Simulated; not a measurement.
The system is Cd2SeS.

```xyz
4
Lattice="4.2977 0.0000 0.0000 -2.1488 3.7219 0.0000 0.0000 0.0000 7.0079" Properties=species:S:1:pos:R:3 pbc="T T T"
Cd    0.0000    2.4813    0.0676
Cd    0.0000    0.0000    3.4354
Se    0.0000    2.4813    4.3851
S     0.0000    0.0000    0.8576
```

The cell comes from a database or a generator and needn't be the stable form of this composition.

Base run:

- Program: an electronic-structure code
- Functional: PBE
- Potentials or basis: built-in PAW
- Cutoff: 420 eV (not typed: the program's choice for these potentials)
- k mesh: 7 × 7 × 4
- Occupations: fermi-dirac, width 0.05 eV
- Spin: no spin polarisation

Its results: band gap on the k mesh 0.68 eV, direct; pressure -0.3 GPa; largest force 0.041 eV/Å.

Problem. The run is repeated on the same cell with these changes: functional from PBE to LDA. What comes out?

Solution. Band gap on the k mesh 0.41 eV, direct; pressure -4.8 GPa; largest force 0.023 eV/Å.

LDA binds more tightly than PBE, so the same cell stands under less pressure.

Caveats: the PAW data sets come from PBE, with cores solved anew for the run's functional, which leaves a small shift of forces and pressure (some runs).

Wall-clock times with 4 atoms in the input: PBE band structure, 23 s; LDA band structure, 31 s. They ran on one thread of Intel Xeon at 2.3 GHz. The times give a sense of scale, and aren't a controlled comparison. The hosts were shared, so the times are rough. The program was a development build.
